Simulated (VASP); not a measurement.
# CaF2 (Fluorite) (Fm-3m) in VASP: a series of runs

Aim: see how the results for CaF2 (Fluorite) move with the level of theory and the settings. Levels: LDA, PBE+D3(BJ), PBE. Tasks: single point.

Everything below comes from runs of VASP 6.6.1. Logs are shortened: lines on timing, memory, paths and dates and some standing lists are left out, and cuts for length are marked.

## (1) The structure

Symmetry: Fm-3m, No. 225, cubic system. The conventional cell has a = 5.534 Å, b = 5.534 Å, c = 5.534 Å, α = 90.00°, β = 90.00°, γ = 90.00°. Ca (site symmetry m-3m) has 8 F at 2.40 Å as nearest neighbours. Around F (site symmetry -43m) lie 4 Ca at 2.40 Å.

## (2) Single point, LDA

The input, INCAR:

```
  PREC = Accurate
  ENCUT = 520
  EDIFF = 1E-6
  ISMEAR = 0
  SIGMA = 0.01
  LREAL = F
  LASPH = T
  NELM = 60
  ALGO = Normal
  ISIF = 2
  LWAVE = F
  LCHARG = T
  GGA = CA
  LELF = T
  LVHAR = T
  NBANDS = 19
```

The input, KPOINTS:

```
regular mesh
0
Gamma
  8 8 8
```

The input, POSCAR:

```
CaF2
1.0
    0.0000000000      2.7669383318      2.7669383318
    2.7669383318      0.0000000000      2.7669383318
    2.7669383318      2.7669383318      0.0000000000
Ca F
1 2
Direct
    0.0000000000      0.0000000000      0.0000000000
    0.2500000000      0.2500000000      0.2500000000
    0.7500000000      0.7500000000      0.7500000000
```

Potentials or basis: VASP PAW LDA potentials, release 64 (Ca_sv, F).

Run with:

```
$ cat potpaw_LDA.64/Ca_sv/POTCAR potpaw_LDA.64/F/POTCAR > POTCAR
$ mpirun -np 1 vasp_std > vasp.out
```

OUTCAR:

```text
PREC = Accurate
   ENCUT = 520
   EDIFF = 1E-6
   ISMEAR = 0
   LREAL = F
   LASPH = T
   NELM = 60
   ISIF = 2
   GGA = CA

 ion  position               nearest neighbor table
   1  0.000  0.000  0.000-   3 2.40   3 2.40   2 2.40   2 2.40   3 2.40   2 2.40   3 2.40   2 2.40

   2  0.250  0.250  0.250-   1 2.40   1 2.40   1 2.40   1 2.40
   3  0.750  0.750  0.750-   1 2.40   1 2.40   1 2.40   1 2.40

  LATTYP: Found a face centered cubic cell.
 ALAT       =     5.5338766636

  Lattice vectors:

 A1 = (   0.0000000000,   2.7669383318,   2.7669383318)
 A2 = (   2.7669383318,   0.0000000000,   2.7669383318)
 A3 = (   2.7669383318,   2.7669383318,   0.0000000000)

Analysis of symmetry for initial positions (statically):
[... 33 lines left out ...]
                                     Primitive cell

  volume of cell :      42.3671

  direct lattice vectors                    reciprocal lattice vectors
     0.000000000  2.766938332  2.766938332    -0.180705148  0.180705148  0.180705148
     2.766938332  0.000000000  2.766938332     0.180705148 -0.180705148  0.180705148
     2.766938332  2.766938332  0.000000000     0.180705148  0.180705148 -0.180705148

  length of vectors
     3.913041715  3.913041715  3.913041715     0.312990497  0.312990497  0.312990497

  position of ions in fractional coordinates (direct lattice)
     0.000000000  0.000000000  0.000000000
     0.250000000  0.250000000  0.250000000
     0.750000000  0.750000000  0.750000000

  ion indices of the primitive-cell ions
   primitive index   ion index
                 1           1
                 2           2
                 3           3

----------------------------------------------------------------------------------------

 KPOINTS: regular mesh

Automatic generation of k-mesh.
 Grid dimensions read from file:
 generate k-points for:    8    8    8

 Generating k-lattice:

  Cartesian coordinates                     Fractional coordinates (reciprocal lattice)
    -0.022588143  0.022588143  0.022588143     0.125000000  0.000000000  0.000000000
     0.022588143 -0.022588143  0.022588143     0.000000000  0.125000000  0.000000000
     0.022588143  0.022588143 -0.022588143     0.000000000  0.000000000  0.125000000

  Length of vectors
     0.039123812  0.039123812  0.039123812

  Shift w.r.t. Gamma in fractional coordinates (k-lattice)
     0.000000000  0.000000000  0.000000000

 Subroutine IBZKPT returns following result:
 ===========================================

 Found     29 irreducible k-points:

 Following reciprocal coordinates:
            Coordinates               Weight
  0.000000  0.000000  0.000000      1.000000
  0.125000  0.000000  0.000000      8.000000
  0.250000  0.000000  0.000000      8.000000
  0.375000  0.000000  0.000000      8.000000
  0.500000  0.000000  0.000000      4.000000
  0.125000  0.125000  0.000000      6.000000
[... 16 lines left out ...]
  0.500000  0.250000  0.125000     48.000000
 -0.375000  0.250000  0.125000     24.000000
 [... further k-points ...]
   k-points           NKPTS =     29   k-points in BZ     NKDIM =     29   number of bands    NBANDS=     19
   number of dos      NEDOS =    301   number of ions     NIONS =      3
   total plane-waves  NPLWV =  27000
   dimension x,y,z NGX =    30 NGY =   30 NGZ =   30
   dimension x,y,z NGXF=    60 NGYF=   60 NGZF=   60
   ions per type =               1   2
   NGX,Y,Z   is equivalent  to a cutoff of  12.75, 12.75, 12.75 a.u.
   NGXF,Y,Z  is equivalent  to a cutoff of  25.49, 25.49, 25.49 a.u.
 SYSTEM =  unknown system
   PREC   = accura    normal or accurate (medium, high low for compatibility)
   ISTART =      0    job   : 0-new  1-cont  2-samecut
   ICHARG =      2    charge: 1-file 2-atom 10-const
   ISPIN  =      1    spin polarized calculation?
   LNONCOLLINEAR =      F non collinear calculations
   LSORBIT =      F    spin-orbit coupling
   LASPH  =      T    aspherical Exc in radial PAW
   ENCUT  =  520.0 eV  38.22 Ry    6.18 a.u.   7.28  7.28  7.28*2*pi/ulx,y,z
   NELM   =     60;   NELMIN=  2; NELMDL= -5     # of ELM steps
   EDIFF  = 0.1E-05   stopping-criterion for ELM
   LREAL  =      F    real-space projection
   EDIFFG = 0.1E-04   stopping-criterion for IOM
   NSW    =      0    number of steps for IOM
   IBRION =     -1    ionic relax: 0-MD 1-quasi-New 2-CG
   NFREE  =      0    steps in history (QN), initial steepest desc. (CG)
   ISIF   =      2    stress and relaxation
   ISYM   =      2    0-nonsym 1-usesym 2-fastsym
   POTIM  = 0.5000    time-step for ionic-motion
   TEBEG  =    0.0;   TEEND  =   0.0 temperature during run
   PSTRESS=    0.0 pullay stress
   NELECT =      24.0000    total number of electrons
   NUPDOWN=      -1.0000    fix difference up-down
   EMIN   =  10.00;   EMAX   =-10.00  energy-range for DOS
   EFERMI =   0.00;   METHOD = LEGACY
   ISMEAR =     0;   SIGMA  =   0.01  broadening in eV -4-tet -1-fermi 0-gaus
   EFERMI_NEDOS =   21; number of points for ismear=-14 and -15
   IALGO  =     38    algorithm
   IMIX   =      4    mixing-type and parameters
     AMIX     =   0.40;   BMIX     =  1.00
     AMIX_MAG =   1.60;   BMIX_MAG =  1.00
  volume/ion in A,a.u.               =      14.12        95.30
  Fermi-wavevector in a.u.,A,eV,Ry     =   1.354573  2.559772 24.964897  1.834868
  Thomas-Fermi vector in A             =   2.481733
   LORBIT       =      0    0 simple, 1 ext, 2 COOP (PROOUT), +10 PAW based schemes
   GGA     = CA    functional components
   LHFCALC =     F    Hartree Fock is set to
   AEXX    =    0.0000 exact exchange contribution
   IVDW    =     0    specifies the selected vdW correction
   LEPSILON=     F    determine dielectric tensor
   LRPA    =     F    only Hartree local field effects (RPA)
 non-spin polarized calculation
 Gauss-broadening in eV      SIGMA  =   0.01
  energy-cutoff  :      520.00
  volume of cell :       42.37
 maximum number of plane-waves:      1158
 NGX is ok and might be reduce to    30
   NGX = 15   NGY = 15   NGZ = 15

 number of electron      24.0000000 magnetization

 Free energy of the ion-electron system (eV)
  ---------------------------------------------------
  ext. energy  EPLUGINS =         0.00000000
  ---------------------------------------------------
  free energy    TOTEN  =       -18.88554349 eV

  energy without entropy =      -18.88554349  energy(sigma->0) =      -18.88554349

 E-fermi :  -1.5141     XC(G=0): -10.1768

 val. band max:       -1.5651387982   @ k =   0.5000   0.5000   0.0000
 cond. band min:       5.1138493146   @ k =   0.0000   0.0000   0.0000
 fundamental gap:      6.6789881128
 Fermi energy:        -1.5140966172

 k-point     1 :       0.0000    0.0000    0.0000
  band No.  band energies     occupation
      1     -37.1844      2.00000
      2     -20.9998      2.00000
      3     -20.2407      2.00000
      4     -18.4250      2.00000
      5     -18.4250      2.00000
      6     -18.4250      2.00000
[... 11 lines left out ...]
     18       9.3239      0.00000
     19      14.5992      0.00000

 k-point     2 :       0.1250    0.0000    0.0000
  band No.  band energies     occupation
      1     -37.1800      2.00000
      2     -21.0429      2.00000
      3     -20.2801      2.00000
      4     -18.4306      2.00000
      5     -18.4306      2.00000
      6     -18.3521      2.00000
[... 11 lines left out ...]
     18       9.2870      0.00000
     19      13.8822      0.00000

 k-point     3 :       0.2500    0.0000    0.0000
  band No.  band energies     occupation
      1     -37.1695      2.00000
      2     -21.1172      2.00000
      3     -20.4060      2.00000
      4     -18.4443      2.00000
      5     -18.4443      2.00000
      6     -18.1703      2.00000
[... 11 lines left out ...]
     18       9.1980      0.00000
     19      12.6117      0.00000

 k-point     4 :       0.3750    0.0000    0.0000
  band No.  band energies     occupation
      1     -37.1589      2.00000
      2     -21.1501      2.00000
      3     -20.5720      2.00000
      4     -18.4578      2.00000
      5     -18.4578      2.00000
      6     -17.9853      2.00000
[... 11 lines left out ...]
     18       9.1086      0.00000
     19      11.6583      0.00000

 k-point     5 :       0.5000    0.0000    0.0000
  band No.  band energies     occupation
      1     -37.1545      2.00000
      2     -21.1482      2.00000
      3     -20.6556      2.00000
      4     -18.4634      2.00000
      5     -18.4634      2.00000
      6     -17.9086      2.00000
[... 11 lines left out ...]
     18       9.0714      0.00000
     19      11.3960      0.00000
[... 334 lines left out ...]
      2     -21.3512      2.00000
      3     -20.5333      2.00000
      4     -18.5209      2.00000
      5     -18.5209      2.00000
      6     -17.7426      2.00000
[... 11 lines left out ...]
     18      10.9844      0.00000
     19      12.5381      0.00000

 k-point    22 :       0.3750    0.2500    0.1250
  band No.  band energies     occupation
      1     -37.1616      2.00000
      2     -21.1673      2.00000
      3     -20.4991      2.00000
      4     -18.4642      2.00000
      5     -18.3954      2.00000
      6     -18.0865      2.00000
[... 11 lines left out ...]
     18       9.2820      0.00000
     19      13.0926      0.00000

 k-point    23 :       0.5000    0.2500    0.1250
  band No.  band energies     occupation
      1     -37.1531      2.00000
      2     -21.1401      2.00000
      3     -20.7040      2.00000
      4     -18.4795      2.00000
      5     -18.3009      2.00000
      6     -18.0183      2.00000
[... 11 lines left out ...]
     18       9.8141      0.00000
     19      12.4114      0.00000

 k-point    24 :      -0.3750    0.2500    0.1250
  band No.  band energies     occupation
      1     -37.1496      2.00000
      2     -21.0775      2.00000
      3     -20.8413      2.00000
      4     -18.4863      2.00000
      5     -18.2544      2.00000
      6     -17.9941      2.00000
[... 11 lines left out ...]
     18      10.3997      0.00000
     19      11.8408      0.00000

 [... further k-points ...]

------------------------ aborting loop because EDIFF is reached ----------------------------------------

  FORCE on cell =-STRESS in cart. coord.  units (eV):
  Direction    XX          YY          ZZ          XY          YZ          ZX
  --------------------------------------------------------------------------------------
  -------------------------------------------------------------------------------------
  Total       -2.2821314     -2.2821314     -2.2821314      0.0000000      0.0000000      0.0000000
  in kB      -86.3023849    -86.3023849    -86.3023849      0.0000000      0.0000000      0.0000000
  external PRESSURE =     -86.3023849 kB  Pullay stress =       0.0000000 kB

 VOLUME and BASIS-vectors are now :
 -----------------------------------------------------------------------------
  energy-cutoff  :      520.00
  volume of cell :       42.37
      direct lattice vectors                 reciprocal lattice vectors
     0.000000000  2.766938332  2.766938332    -0.180705148  0.180705148  0.180705148
     2.766938332  0.000000000  2.766938332     0.180705148 -0.180705148  0.180705148
     2.766938332  2.766938332  0.000000000     0.180705148  0.180705148 -0.180705148

 POSITION                                       TOTAL-FORCE (eV/Angst)
 -----------------------------------------------------------------------------------
      0.00000      0.00000      0.00000         0.000000     -0.000000     -0.000000
      1.38347      1.38347      1.38347         0.000000     -0.000000     -0.000000
      4.15041      4.15041      4.15041        -0.000000      0.000000      0.000000
 -----------------------------------------------------------------------------------
    total drift:                                0.000000     -0.000000      0.000000

  FREE ENERGIE OF THE ION-ELECTRON SYSTEM (eV)
  ---------------------------------------------------
  free  energy   TOTEN  =       -18.8855434873 eV

  energy  without entropy=      -18.8855434873  energy(sigma->0) =      -18.88554349
```

Wall time 12 s (1 thread of Intel Xeon 6975P-C (Granite Rapids), shared host); peak memory 0.15 GiB.

What came out:

| Item | Value |
| --- | --- |
| Free energy | -18.8855 eV |
| Pressure | -8.6 GPa |
| Band gap on the k mesh | 6.68 eV, indirect (least direct gap 6.93 eV) |

Levels at points of the mesh, in eV from the valence-band top:
```
           k point  band 8  band 9  band 10  band 11  band 12  band 13  band 14  band 15  band 16  band 17
(0.00, 0.00, 0.00)   -2.05   -2.05    -0.25    -0.25    -0.25     6.68     8.88     8.88    10.89    10.89
(0.50, 0.00, 0.00)   -1.47   -1.29    -1.23    -0.83    -0.83     9.09     9.09     9.39    10.11    10.64
(0.50, 0.50, 0.00)   -1.63   -1.63    -0.35    -0.35     0.00     7.76     9.20     9.80    10.57    10.57
```

A k mesh can miss the band edges.

## (3) Single point, PBE+D3(BJ)

The input, INCAR:

```
SYSTEM = CaF2
PREC     = Accurate       ! precision mode
ENCUT    = 520            ! plane-wave cutoff, eV
EDIFF    = 1E-6           ! SCF threshold, eV
ISMEAR   = 0              ! smearing method
SIGMA    = 0.01           ! smearing width, eV
LREAL    = .False.        ! projectors in reciprocal space
LASPH    = .True.         ! aspherical terms in the spheres
NELM     = 100            ! most SCF steps
ALGO     = Normal         ! electronic algorithm
ISIF     = 2              ! what is computed and relaxed
LWAVE    = .False.        ! write WAVECAR
LCHARG   = .True.         ! write CHGCAR
GGA      = PE             ! functional
IVDW     = 12             ! dispersion correction
LELF     = .True.         ! ELF
LVHAR    = .True.       
NBANDS   = 19             ! bands
```

The input, KPOINTS:

```
regular mesh
0
Gamma
  8 8 8
  0 0 0
```

POSCAR is that of step 2.

Potentials or basis: VASP PAW PBE potentials, release 64 (Ca_sv, F).

Run with:

```
$ cat potpaw_PBE.64/Ca_sv/POTCAR potpaw_PBE.64/F/POTCAR > POTCAR
$ mpirun -np 1 vasp_std > vasp.out
```

OUTCAR:

```text
SYSTEM = CaF2
   PREC = Accurate
   ENCUT = 520
   EDIFF = 1E-6
   ISMEAR = 0
   LREAL = .False.
   LASPH = .True.
   NELM = 100
   ISIF = 2
   GGA = PE
   IVDW = 12
 IVDW          = 12

 ion  position               nearest neighbor table
   1  0.000  0.000  0.000-   3 2.40   3 2.40   2 2.40   2 2.40   3 2.40   2 2.40   3 2.40   2 2.40

   2  0.250  0.250  0.250-   1 2.40   1 2.40   1 2.40   1 2.40
   3  0.750  0.750  0.750-   1 2.40   1 2.40   1 2.40   1 2.40

  LATTYP: Found a face centered cubic cell.
 ALAT       =     5.5338766636

  Lattice vectors:
[... 721 lines left out ...]

 Edisp (eV)   -0.45142

 E8    (eV) :    -0.1891

  FORCE on cell =-STRESS in cart. coord.  units (eV):
  Direction    XX          YY          ZZ          XY          YZ          ZX
  --------------------------------------------------------------------------------------
  -------------------------------------------------------------------------------------
  Total      -0.62963    -0.62963    -0.62963     0.00000     0.00000     0.00000
  in kB     -23.81038   -23.81038   -23.81038     0.00000     0.00000     0.00000
  external pressure =      -23.81 kB  Pullay stress =        0.00 kB

 VOLUME and BASIS-vectors are now :
 -----------------------------------------------------------------------------
  energy-cutoff  :      520.00
  volume of cell :       42.37
      direct lattice vectors                 reciprocal lattice vectors
     0.000000000  2.766938332  2.766938332    -0.180705148  0.180705148  0.180705148
     2.766938332  0.000000000  2.766938332     0.180705148 -0.180705148  0.180705148
     2.766938332  2.766938332  0.000000000     0.180705148  0.180705148 -0.180705148

 POSITION                                       TOTAL-FORCE (eV/Angst)
 -----------------------------------------------------------------------------------
      0.00000      0.00000      0.00000         0.000000      0.000000      0.000000
      1.38347      1.38347      1.38347         0.000000      0.000000     -0.000000
      4.15041      4.15041      4.15041        -0.000000     -0.000000     -0.000000
 -----------------------------------------------------------------------------------
    total drift:                                0.000000     -0.000000      0.000000

  FREE ENERGIE OF THE ION-ELECTRON SYSTEM (eV)
  ---------------------------------------------------
  free  energy   TOTEN  =       -17.7919017506 eV

  energy  without entropy=      -17.7919017506  energy(sigma->0) =      -17.79190175
```

OSZICAR:

```text
N       E                     dE             d eps       ncg     rms          rms(c)
DAV:   1     0.210787401604E+03    0.21079E+03   -0.13506E+04  1102   0.127E+03
DAV:   2    -0.747664245712E+01   -0.21826E+03   -0.21135E+03  1310   0.342E+02
DAV:   3    -0.183071023413E+02   -0.10830E+02   -0.10781E+02  1243   0.815E+01
DAV:   4    -0.186522138351E+02   -0.34511E+00   -0.34435E+00  1734   0.116E+01
DAV:   5    -0.186543904950E+02   -0.21767E-02   -0.21766E-02  1220   0.104E+00    0.804E+00
DAV:   6    -0.173175703837E+02    0.13368E+01   -0.56688E+00  1201   0.160E+01    0.305E+00
DAV:   7    -0.173171072444E+02    0.46314E-03   -0.11683E-01  1289   0.337E+00    0.174E+00
DAV:   8    -0.173371054678E+02   -0.19998E-01   -0.41488E-02  1203   0.219E+00    0.224E-01
DAV:   9    -0.173395598680E+02   -0.24544E-02   -0.75792E-03  1322   0.629E-01    0.132E-01
DAV:  10    -0.173404706064E+02   -0.91074E-03   -0.19383E-03  1178   0.352E-01    0.243E-02
DAV:  11    -0.173404795747E+02   -0.89683E-05   -0.12047E-04  1288   0.920E-02    0.128E-02
DAV:  12    -0.173404819235E+02   -0.23488E-05   -0.16956E-05  1345   0.415E-02    0.299E-03
DAV:  13    -0.173404820052E+02   -0.81780E-07   -0.40245E-06  1278   0.170E-02
   1 F= -.17791902E+02 E0= -.17791902E+02  d E =-.437092E-78
```

stdout:

```text
POSCAR found type information on POSCAR CaF
 POSCAR found :  2 types and       3 ions
 scaLAPACK will be used
 LDA part: xc-table for (Slater+PW92), standard interpolation
 POSCAR, INCAR and KPOINTS ok, starting setup
 FFT: planning ... GRIDC
 FFT: planning ... GRID_SOFT
 FFT: planning ... GRID
 WAVECAR not read
 entering main loop
```

It took 12 s on 1 thread of Intel Xeon 6975P-C (Granite Rapids), shared host; peak memory 0.18 GiB.

Results:

| Property | Result |
| --- | --- |
| Free energy | -17.7919 eV |
| Pressure | -2.4 GPa |
| Band gap on the k mesh | 7.05 eV, indirect (least direct gap 7.30 eV) |
| Dispersion energy per atom | -0.150 eV |

## (4) Single point, PBE

This run uses another cell than the first one, of 14.67 Å³/atom, 1.038 times its volume.

The input, INCAR:

```
  PREC = Accurate
  ENCUT = 520
  EDIFF = 1E-6
  ISMEAR = 0
  SIGMA = 0.01
  LREAL = F
  LASPH = T
  NELM = 80
  ALGO = Normal
  ISIF = 2
  LWAVE = F
  LCHARG = T
  GGA = PE
  LELF = T
  LVHAR = T
  NBANDS = 19
```

The input, KPOINTS:

```
regular mesh
0
Gamma
  8 8 8
```

The input, POSCAR:

```
CaF2
1.0
    0.0000000000      2.8019665862      2.8019665862
    2.8019665862      0.0000000000      2.8019665862
    2.8019665862      2.8019665862      0.0000000000
Ca F
1 2
Direct
    0.0000000000      0.0000000000      0.0000000000
    0.2500000000      0.2500000000      0.2500000000
    0.7500000000      0.7500000000      0.7500000000
```

Run with:

```
$ cat potpaw_PBE.64/Ca_sv/POTCAR potpaw_PBE.64/F/POTCAR > POTCAR
$ mpirun -np 1 vasp_std > vasp.out
```

It took 12 s on 1 thread of Intel Xeon 6975P-C (Granite Rapids), shared host; peak memory 0.17 GiB.

It converged, with:

```
Free energy            : -17.3225 eV
Pressure               : -3.3 GPa
Band gap on the k mesh : 6.84 eV, indirect (least direct gap 7.08 eV)
```

Levels at points of the mesh, in eV from the valence-band top:
```tsv
k point	band 9	band 10	band 11	band 12	band 13	band 14	band 15	band 16
(0.00, 0.00, 0.00)	-1.88	-0.24	-0.24	-0.24	6.84	8.86	8.86	10.63
(0.50, 0.00, 0.00)	-1.20	-1.14	-0.78	-0.78	9.03	9.03	9.25	10.34
(0.50, 0.50, 0.00)	-1.54	-0.32	-0.32	0.00	7.89	9.08	9.66	10.35
```

A k mesh can miss the band edges. As with any semilocal functional, this PBE gap is likely too small.

## (5) Summary

```csv
level,potentials or basis,cell,gap on the mesh (eV),pressure (GPa)
LDA,"VASP PAW LDA potentials, release 64 (Ca_sv, F)","Fm-3m, 14.12 Å³/atom",6.68,-8.6
PBE+D3(BJ),"VASP PAW PBE potentials, release 64 (Ca_sv, F)","Fm-3m, 14.12 Å³/atom",7.05,-2.4
PBE,"VASP PAW PBE potentials, release 64 (Ca_sv, F)","Fm-3m, 14.67 Å³/atom",6.84,-3.3
```

Alike in all rows: task single point; no spin polarisation; k mesh 8 × 8 × 8; cutoff (eV) 520; smearing gaussian 0.01 eV.

Absolute energies hang on the potentials; compare differences alone.
